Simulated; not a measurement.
## Cu3Ge under changes of volume

One of the cells (13.328 Å³/atom); the others are scaled copies at fixed shape and fractional positions:

```xyz
4
Lattice="2.7284 0.0000 0.0000 -1.3642 2.3628 0.0000 0.0000 0.0000 8.2695" Properties=species:S:1:pos:R:3 pbc="T T T"
Ge    0.0000    0.0000    0.0000
Cu    1.3642    0.7876    2.1310
Cu    1.3642    0.7876    6.1385
Cu    0.0000    0.0000    4.1347
```

The cell comes from a database or a generator and needn't be the stable form of this composition.

```yaml
Program: an electronic-structure code
Functional: LDA
Potentials_or_basis: built-in PAW
Cutoff: "420 eV (not typed: the program's choice for these potentials)"
k_mesh: 11 × 11 × 4
Occupations: fermi-dirac, width 0.05 eV
Spin: no spin polarisation
```

```csv
volume (Å³/atom),energy over the lowest point (meV/atom),pressure (GPa),largest force (eV/Å)
12.528,0.00,-2.9,0.051
12.795,?,?,?
13.061,18.33,-8.0,0.096
13.328,33.35,-10.1,0.116
13.594,51.64,-11.9,0.133
13.861,72.81,-13.5,0.149
14.127,96.50,-14.9,0.163
```

Task: What does the run at 12.795 Å³/atom give?

Result: Energy over the lowest point 7.04 meV/atom; pressure -5.6 GPa; largest force 0.075 eV/Å.

Worked out: A Birch-Murnaghan fit of order 3 (a polynomial in V^(-2/3)) to the other rows has its minimum at 12.28 Å³/atom, just outside them, with B0 = V·E''(V) = 149 GPa and B' = 4.8 at fixed shape and positions, which overstates the stiffness. It gives 7.07 meV/atom at 12.795 Å³/atom, against the run's 7.04, and -dE/dV = -5.6 GPa, against -5.6.

Energies are extrapolated to zero smearing.

Caveats: the PAW data sets come from PBE, with cores solved anew for the run's functional, which leaves a small shift of forces and pressure.

Time and hardware: 7 timed runs behind this (LDA single point; inputs of 4 atoms) took 2.4 to 3.1 s of wall time each (median 2.8 s), on 2 threads of Intel Xeon 6975P-C (Granite Rapids). Launch command: `dft run input.yaml --threads 2 --pin off --max-ram 5632MiB --backend cpu --events-out ev --progress --plain --runs-dir out`. The hosts were shared, and the program was a development build.
